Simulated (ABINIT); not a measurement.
# SiOs (Pm-3m) in ABINIT: a series of runs

Runs on SiOs. Level: PBE. Tasks: relaxation of cell and atoms, single point.

Program: ABINIT 10.8.3 (patched build). These are calculated values, not measurements. Logs are shortened: lines on timing, memory, paths and dates and some standing lists are left out, and cuts for length are marked. The log counts tension as positive stress, the text compression.

**1. The structure**

It takes space group Pm-3m (No. 221, cubic). Conventional cell: a = 2.938 Å, b = 2.938 Å, c = 2.938 Å, α = 90.00°, β = 90.00°, γ = 90.00°. Os (site symmetry m-3m) has 8 Si at 2.54 Å as nearest neighbours. Si (site symmetry m-3m) has 8 Os at 2.54 Å as nearest neighbours.

The cell comes from a database or a generator and needn't be the stable form of this composition.

**2. Relaxation of cell and atoms, PBE, spin-orbit coupling, no magnetisation**

Contents of run.abi:

```
# Pseudopotentials
pp_dirpath "./"
pseudos "Os.GGA_PBE-JTH.xml, Si.GGA_PBE-JTH.xml"

# Structure
acell 2.937789 2.937789 2.937789 Angstrom
rprim
     1.0000000000     0.0000000000     0.0000000000
     0.0000000000     1.0000000000     0.0000000000
     0.0000000000     0.0000000000     1.0000000000
ntypat 2
znucl 76 14
natom 2
typat 1 2
chkprim 0
chksymtnons 0
tolsym 1.0e-6
xred
            0.0            0.0            0.0
            1/2            1/2            1/2

# Plane-wave basis
ecut 15.0
pawecutdg 30.0
pawxcdev 0
ecutsm 0.5

# k points
kptopt 4
ngkpt 7 7 7
nshiftk 1
shiftk 0.0 0.0 0.0

# Exchange and correlation
ixc 11

# Bands and occupations
nband 20
occopt 3
tsmear 0.05 eV

# Spin
nspinor 2
nspden 1
pawspnorb 1

# SCF cycle
nstep 80
tolvrs 1.0e-10

# Output
iomode 3
prteig 0
prtebands 0
prtwf 0
prtden 0

# Relaxation
ionmov 2
optcell 2
ntime 50
tolmxf 2.0e-5
dilatmx 1.08
```

Potentials or basis: JTH PAW PBE v2.0.

Run with:

```bash
abinit run.abi > log 2>&1
```

run.abo:

```text
.Version 10.8.3 of ABINIT
 Symmetries : space group P4 3 2 (#207); Bravais cP (primitive cubic)
================================================================================
 Values of the parameters that define the memory need of the present run
     intxc =       0    ionmov =       2      iscf =      17    lmnmax =      18
     lnmax =       6     mgfft =      24  mpssoang =       3    mqgrid =    3001
     natom =       2  nloc_mem =       2    nspden =       1   nspinor =       2
    nsppol =       1      nsym =      24    n1xccc =       1    ntypat =       2
    occopt =       3   xclevel =       2
       mpw =         619          nfft =       13824          nkpt =          21
 PAW method is used; the additional fine FFT grid is defined by:
   mgfftf=        30    nfftf =     27000
================================================================================
================================================================================

--------------------------------------------------------------------------------
------------- Echo of variables that govern the present computation ------------
--------------------------------------------------------------------------------
 -outvars: echo values of preprocessed input variables --------
            acell      5.5516166257E+00  5.5516166257E+00  5.5516166257E+00 Bohr
              amu      1.90200000E+02  2.80855000E+01
          chkprim           0
      chksymtnons           0
          dilatmx      1.08000000E+00
             ecut      1.50000000E+01 Hartree
           ecutsm      5.00000000E-01 Hartree
           ionmov           2
              ixc          11
           kptopt           4
         kptrlatt        7    0    0      0    7    0      0    0    7
          kptrlen      3.88613164E+01
            natom           2
            nband          20
            ngfft          24      24      24
          ngfftdg          30      30      30
             nkpt          21
          nspinor           2
            nstep          80
             nsym          24
            ntime          50
           ntypat           2
           occopt           3
          optcell           2
        pawcpxocc           2
        pawecutdg      3.00000000E+01 Hartree
        pawspnorb           1
         pawxcdev           0
           prtden           0
        prtebands           0
           prteig           0
            prtwf           0
          spgroup         207
           tolmxf      2.00000000E-05
           tolsym      1.00000000E-06
           tolvrs      1.00000000E-10
           tsmear      1.83746611E-03 Hartree
            typat      1  2
           useylm           1
           xangst      0.0000000000E+00  0.0000000000E+00  0.0000000000E+00
                       1.4688945000E+00  1.4688945000E+00  1.4688945000E+00
            xcart      0.0000000000E+00  0.0000000000E+00  0.0000000000E+00
                       2.7758083129E+00  2.7758083129E+00  2.7758083129E+00
             xred      0.0000000000E+00  0.0000000000E+00  0.0000000000E+00
                       5.0000000000E-01  5.0000000000E-01  5.0000000000E-01
            znucl       76.00000   14.00000

================================================================================

 chkinp: Checking input parameters for consistency.

================================================================================
== DATASET  1 ==================================================================

--- !DatasetInfo
iteration_state: {dtset: 1, }
dimensions: {natom: 2, nkpt: 21, mband: 20, nsppol: 1, nspinor: 2, nspden: 1, mpw: 619, }
cutoff_energies: {ecut:  15.0, pawecutdg:  30.0, }
electrons: {nelect:   1.20000000E+01, charge:   0.00000000E+00, occopt:   3.00000000E+00, tsmear:   1.83746611E-03, }
meta: {optdriver: 0, ionmov: 2, optcell: 2, iscf: 17, paral_kgb: 0, }
...

 Exchange-correlation functional for the present dataset will be:
  GGA: Perdew-Burke-Ernzerhof functional - ixc=11
  J.P.Perdew, K.Burke, M.Ernzerhof, PRL 77, 3865 (1996)

 Real(R)+Recip(G) space primitive vectors, cartesian coordinates (Bohr,Bohr^-1):
 R(1)=  5.5516166  0.0000000  0.0000000  G(1)=  0.1801277  0.0000000  0.0000000
 R(2)=  0.0000000  5.5516166  0.0000000  G(2)=  0.0000000  0.1801277  0.0000000
 R(3)=  0.0000000  0.0000000  5.5516166  G(3)=  0.0000000  0.0000000  0.1801277
 Unit cell volume ucvol=  1.7110331E+02 bohr^3
 Angles (23,13,12)=  9.00000000E+01  9.00000000E+01  9.00000000E+01 degrees

 Coarse grid specifications (used for wave-functions):

 getcut: wavevector=  0.0000  0.0000  0.0000  ngfft=  24  24  24
         ecut(hartree)=     17.496   => boxcut(ratio)=   2.29592

 getcut : COMMENT -
  Note that boxcut > 2.2 ; recall that boxcut=Gcut(box)/Gcut(sphere) = 2
  is sufficient for exact treatment of convolution.
  Such a large boxcut is a waste : you could raise ecut
  e.g. ecut=   23.056496 Hartrees makes boxcut=2

 Fine grid specifications (used for densities):

 getcut: wavevector=  0.0000  0.0000  0.0000  ngfft=  30  30  30
         ecut(hartree)=     34.992   => boxcut(ratio)=   2.02933

--- Pseudopotential description ------------------------------------------------
- pspini: atom type   1  psp file is ./Os.GGA_PBE-JTH.xml
 Pseudopotential format is: paw10
 basis_size (lnmax)=  6 (lmn_size= 18), orbitals=   0   0   1   1   2   2
 Spheres core radius: rc_sph= 2.51433382
 Shapefunction is SIN type: shapef(r)=[sin(pi*r/rshp)/(pi*r/rshp)]**2
 Radius for shape functions =  2.20742193
 Compensation charge density is not taken into account in XC energy/potential

- pspini: atom type   2  psp file is ./Si.GGA_PBE-JTH.xml
 Pseudopotential format is: paw10
 basis_size (lnmax)=  4 (lmn_size=  8), orbitals=   0   0   1   1
 Spheres core radius: rc_sph= 1.90944987
 Shapefunction is BESSEL type: shapef(r,l)=aa(1,l)*jl(q(1,l)*r)+aa(2,l)*jl(q(2,l)*r)
 Radius for shape functions =  1.60149249
 Compensation charge density is not taken into account in XC energy/potential

   4.48174630E+02                                ecore*ucvol(ha*bohr**3)
--------------------------------------------------------------------------------

================================================================================

=== [ionmov= 2] Broyden-Fletcher-Goldfarb-Shanno method (forces)
================================================================================

--- Iteration: ( 1/50) Internal Cycle: (1/1)
--------------------------------------------------------------------------------

---SELF-CONSISTENT-FIELD CONVERGENCE--------------------------------------------
[... 392 lines left out ...]
 Difference of energy with previous step (new-old):
           Absolute (Ha)=-2.58068E-09
           Relative     =-1.30442E-10

 At Broyd/MD step   4, gradients are converged :
  max grad (force/stress) = 3.8522E-08 < tolmxf= 2.0000E-05 ha/bohr (free atoms)

================================================================================

 ----iterations are completed or convergence reached----

 Mean square residual over all n,k,spin=   10.785E-09; max=  41.939E-07
 reduced coordinates (array xred) for    2 atoms
       0.000000000000      0.000000000000      0.000000000000
       0.500000000000      0.500000000000      0.500000000000
 rms dE/dt=  0.0000E+00; max dE/dt=  0.0000E+00; dE/dt below (all hartree)
    1       0.000000000000      0.000000000000      0.000000000000
    2       0.000000000000      0.000000000000      0.000000000000

 cartesian coordinates (angstrom) at end:
    1      0.00000000000000     0.00000000000000     0.00000000000000
    2      1.48046086187457     1.48046086187457     1.48046086187457

 cartesian forces (hartree/bohr) at end:
    1     -0.00000000000000    -0.00000000000000    -0.00000000000000
    2     -0.00000000000000    -0.00000000000000    -0.00000000000000
 frms,max,avg= 0.0000000E+00 0.0000000E+00   0.000E+00  0.000E+00  0.000E+00 h/b

 cartesian forces (eV/Angstrom) at end:
    1     -0.00000000000000    -0.00000000000000    -0.00000000000000
    2     -0.00000000000000    -0.00000000000000    -0.00000000000000
 frms,max,avg= 0.0000000E+00 0.0000000E+00   0.000E+00  0.000E+00  0.000E+00 e/A
 length scales=  5.595331138137  5.595331138137  5.595331138137 bohr
              =  2.960921723749  2.960921723749  2.960921723749 angstroms
 Fermi (or HOMO) energy (hartree) =   0.39480   Average Vxc (hartree)=  -0.47409
 Eigenvalues (hartree) for nkpt=  21  k points:
 kpt#   1, nband= 20, wtk=  0.00292, kpt=  0.0000  0.0000  0.0000 (reduced coord)
  -0.11553   -0.11553    0.19531    0.19531    0.19531    0.19531    0.36747    0.36747
   0.36747    0.36747    0.39242    0.39242    0.45691    0.45691    0.48414    0.48414
   0.48414    0.48414    0.72716    0.72716
      occupation numbers for kpt#   1
   1.00000    1.00000    1.00000    1.00000    1.00000    1.00000    1.00000    1.00000
   1.00000    1.00000    0.78461    0.78461    0.00000    0.00000    0.00000    0.00000
   0.00000    0.00000    0.00000    0.00000
 prteigrs : prtvol=0 or 1, do not print more k-points.

--- !EnergyTerms
iteration_state     : {dtset: 1, itime: 4, icycle: 1, }
comment             : Components of total free energy in Hartree
kinetic             :  8.35733591675118E+00
hartree             :  9.84031766459574E-01
xc                  : -6.70106978754074E+00
Ewald energy        : -2.48696362707965E+01
psp_core            :  2.55840849162049E+00
local_psp           : -3.51314712775535E+00
PAW spherical_terms :  3.40015519152759E+00
internal            : -1.97839218197337E+01
'-kT*entropy'       : -2.03580791224980E-04
total_energy        : -1.97841254005250E+01
total_energy_eV     : -5.38353477812609E+02
...

--- !EnergyTermsDC
iteration_state     : {dtset: 1, itime: 4, icycle: 1, }
comment             : '"Double-counting" decomposition of free energy'
band_energy         :  2.59784912917059E+00
Ewald energy        : -2.48696362707965E+01
psp_core            :  2.55840849162049E+00
xc_dc               : -2.55777583330493E+00
PAW spherical_terms :  2.48723382886641E+00
internal            : -1.97839206544439E+01
'-kT*entropy'       : -2.03580791224980E-04
total_energy_dc     : -1.97841242352352E+01
total_energy_dc_eV  : -5.38353446103458E+02
...

--- !EnergyTermsWithPAWCore
iteration_state     : {dtset: 1, itime: 4, icycle: 1, }
comment             : 'Components of total free energy, including PAW core contributions'
Total energy        : -1.75443272439262E+04
Total energy DC     : -1.75443272427609E+04
Total energy (eV)   : -4.77405465060364E+05
Total energy DC (eV): -4.77405465028654E+05
...

 Cartesian components of stress tensor (hartree/bohr^3)
  sigma(1 1)= -3.85216178E-10  sigma(3 2)=  0.00000000E+00
  sigma(2 2)= -3.85216178E-10  sigma(3 1)=  0.00000000E+00
  sigma(3 3)= -3.85216168E-10  sigma(2 1)=  0.00000000E+00

-Cartesian components of stress tensor (GPa)         [Pressure=  1.1333E-05 GPa]
- sigma(1 1)= -1.13334513E-05  sigma(3 2)=  0.00000000E+00
- sigma(2 2)= -1.13334513E-05  sigma(3 1)=  0.00000000E+00
- sigma(3 3)= -1.13334509E-05  sigma(2 1)=  0.00000000E+00

== END DATASET(S) ==============================================================
================================================================================

 -outvars: echo values of variables after computation  --------
            acell      5.5953311381E+00  5.5953311381E+00  5.5953311381E+00 Bohr
           etotal     -1.9784124235E+01
            fcart     -0.0000000000E+00 -0.0000000000E+00 -0.0000000000E+00
                      -0.0000000000E+00 -0.0000000000E+00 -0.0000000000E+00
           strten     -3.8521617840E-10 -3.8521617840E-10 -3.8521616799E-10
                       0.0000000000E+00  0.0000000000E+00  0.0000000000E+00
           xangst      0.0000000000E+00  0.0000000000E+00  0.0000000000E+00
                       1.4804608619E+00  1.4804608619E+00  1.4804608619E+00
             xred      0.0000000000E+00  0.0000000000E+00  0.0000000000E+00
                       5.0000000000E-01  5.0000000000E-01  5.0000000000E-01
 Calculation completed.
```

Wall time 73 s (1 thread of Arm Neoverse V1, shared host); peak memory 0.1 GiB.

Results:

| Item | Value |
| --- | --- |
| Free energy | -538.3534 eV |
| Relaxed volume | 12.98 Å³/atom |
| Relaxed cell | a = 2.961 Å, b = 2.961 Å, c = 2.961 Å, α = 90.00°, β = 90.00°, γ = 90.00° |
| Space group after relaxing (to 0.05 Å) | Pm-3m (No. 221) |
| Energy gained by relaxing | 6.6 meV/atom |
| Ionic steps | 4 |
| Pressure after relaxing | 0.0 GPa |
| Band gap on the k mesh | none (metal or under the smearing width) |

Step by step:
| step | energy change (eV) | largest force (eV/Å) | pressure (GPa) | volume (Å³) |
| --- | --- | --- | --- | --- |
| 1 | 0.0000 | 0.0000 | 7.21 | 25.35 |
| 2 | -0.0132 | 0.0000 | 0.46 | 25.92 |
| 3 | -0.0133 | 0.0000 | 0.02 | 25.96 |
| 4 | -0.0133 | 0.0000 | 0.00 | 25.96 |

Final structure:
```xyz
2
Lattice="2.9609 0.0000 0.0000 0.0000 2.9609 0.0000 0.0000 0.0000 2.9609" Properties=species:S:1:pos:R:3 pbc="T T T"
Os    0.0000    0.0000    0.0000
Si    1.4805    1.4805    1.4805
```

**3. Single point, PBE, spin-orbit coupling, no magnetisation (cell relaxed)**

Contents of run.abi:

```
# Pseudopotentials
pp_dirpath "./"
pseudos "Os.GGA_PBE-JTH.xml, Si.GGA_PBE-JTH.xml"

# Structure
acell 2.96092173 2.96092173 2.96092173 Angstrom
rprim
     1.0000000000     0.0000000000     0.0000000000
     0.0000000000     1.0000000000     0.0000000000
     0.0000000000     0.0000000000     1.0000000000
ntypat 2
znucl 76 14
natom 2
typat 1 2
xred
     0.0000000000     0.0000000000     0.0000000000
     0.5000000000     0.5000000000     0.5000000000
chkprim 0
chksymtnons 0
tolsym 1.0e-6

# Plane-wave basis
ecut 15.0
pawecutdg 30.0
pawxcdev 0

# k points
kptopt 4
ngkpt 7 7 7
nshiftk 1
shiftk 0.0 0.0 0.0

# Exchange and correlation
ixc 11

# Bands and occupations
nband 20
occopt 3
tsmear 0.00183747

# Spin
nspinor 2
nspden 1
pawspnorb 1

# SCF cycle
nstep 100
tolvrs 1.0e-9

# Output
iomode 3
prtwf 0
prtden 0
prteig 0
prtebands 0
enunit 1
```

Potentials or basis: JTH PAW PBE v2.0.

Run with:

```bash
abinit run.abi > log 2>&1
```

run.abo:

```text
.Version 10.8.3 of ABINIT
 Symmetries : space group P4 3 2 (#207); Bravais cP (primitive cubic)
================================================================================
 Values of the parameters that define the memory need of the present run
     intxc =       0    ionmov =       0      iscf =      17    lmnmax =      18
     lnmax =       6     mgfft =      20  mpssoang =       3    mqgrid =    3001
     natom =       2  nloc_mem =       2    nspden =       1   nspinor =       2
    nsppol =       1      nsym =      24    n1xccc =       1    ntypat =       2
    occopt =       3   xclevel =       2
       mpw =         497          nfft =        8000          nkpt =          21
 PAW method is used; the additional fine FFT grid is defined by:
   mgfftf=        30    nfftf =     27000
================================================================================
================================================================================

--------------------------------------------------------------------------------
------------- Echo of variables that govern the present computation ------------
--------------------------------------------------------------------------------
 -outvars: echo values of preprocessed input variables --------
            acell      5.5953311499E+00  5.5953311499E+00  5.5953311499E+00 Bohr
              amu      1.90200000E+02  2.80855000E+01
          chkprim           0
      chksymtnons           0
             ecut      1.50000000E+01 Hartree
           enunit           1
              ixc          11
           kptopt           4
[... 220 lines left out ...]
comment             : '"Double-counting" decomposition of free energy'
band_energy         :  2.59783537679044E+00
Ewald energy        : -2.48696362182939E+01
psp_core            :  2.55840847541717E+00
xc_dc               : -2.55777194258407E+00
PAW spherical_terms :  2.48723172317589E+00
internal            : -1.97839325854944E+01
'-kT*entropy'       : -2.03589010632514E-04
total_energy_dc     : -1.97841361745051E+01
total_energy_dc_eV  : -5.38353770987542E+02
...

--- !EnergyTermsWithPAWCore
iteration_state     : {dtset: 1, }
comment             : 'Components of total free energy, including PAW core contributions'
Total energy        : -1.75443272553941E+04
Total energy DC     : -1.75443272547002E+04
Total energy (eV)   : -4.77405465372420E+05
Total energy DC (eV): -4.77405465353538E+05
...

 Cartesian components of stress tensor (hartree/bohr^3)
  sigma(1 1)=  2.62499034E-06  sigma(3 2)=  0.00000000E+00
  sigma(2 2)=  2.62499034E-06  sigma(3 1)=  0.00000000E+00
  sigma(3 3)=  2.62499034E-06  sigma(2 1)=  0.00000000E+00

-Cartesian components of stress tensor (GPa)         [Pressure= -7.7230E-02 GPa]
- sigma(1 1)=  7.72298821E-02  sigma(3 2)=  0.00000000E+00
- sigma(2 2)=  7.72298821E-02  sigma(3 1)=  0.00000000E+00
- sigma(3 3)=  7.72298821E-02  sigma(2 1)=  0.00000000E+00

== END DATASET(S) ==============================================================
================================================================================

 -outvars: echo values of variables after computation  --------
            acell      5.5953311499E+00  5.5953311499E+00  5.5953311499E+00 Bohr
           etotal     -1.9784136175E+01
            fcart     -0.0000000000E+00 -0.0000000000E+00 -0.0000000000E+00
                      -0.0000000000E+00 -0.0000000000E+00 -0.0000000000E+00
           strten      2.6249903375E-06  2.6249903375E-06  2.6249903375E-06
                       0.0000000000E+00  0.0000000000E+00  0.0000000000E+00
           xangst      0.0000000000E+00  0.0000000000E+00  0.0000000000E+00
                       1.4804608650E+00  1.4804608650E+00  1.4804608650E+00
             xred      0.0000000000E+00  0.0000000000E+00  0.0000000000E+00
                       5.0000000000E-01  5.0000000000E-01  5.0000000000E-01
 Calculation completed.
```

Run time: 27 s. Hardware: 1 thread of Arm Neoverse V1, shared host; peak memory 0.09 GiB.

Results:

- Free energy: -538.3538 eV
- Pressure: -0.1 GPa
- Band gap on the k mesh: none (metal or under the smearing width)
- Valence electrons inside the program's atomic spheres: Os 6.67; Si 1.52

Levels at points of the mesh, in eV from the Fermi level:
| k point | band 10 | band 11 | band 12 | band 13 | band 14 | band 15 |
| --- | --- | --- | --- | --- | --- | --- |
| (0.00, 0.00, 0.00) | -0.74 | -0.06 | -0.06 | 1.69 | 1.69 | 2.43 |
